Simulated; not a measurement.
A plane-wave DFT run (scalar-relativistic PAW potentials unless the input names others): input and command.

```yaml
crystal:
  lattice:
    - [3.0790403078, 0.0, 0.0]
    - [0.0, 3.0790403078, 0.0]
    - [0.0, 0.0, 3.0790403078]
  atoms:
    - { symbol: Sb, position: [0.0, 0.0, 0.0], spin: 2.0 }
basis:
  ecutwfc: 420
kpoints:
  mp_grid: { grid: [14, 14, 14] }
hamiltonian:
  xc: pbe
scf:
  occupations: { method: gaussian, width: 0.1 }
  max_iter: 100
output:
  forces: true
  eigenvalues: true
  stress: true
```

```bash
dft run input.yaml --threads 1 --pin off --max-ram 2560MiB --backend cpu --events-out ev --progress --plain --runs-dir out
```

What will the program do with this input?

The program refuses it, because of a moment without spin polarisation (crystal.atoms[0].spin: not typed → 2.0). Without that key it is accepted.

Abridged log:
```
Error: inconsistent input (magnetization.spin_polarized): false but per-atom `spin:`, `per_species`, `initial_magnetization`, `magnetic_field`, or `spin_locking` is set
```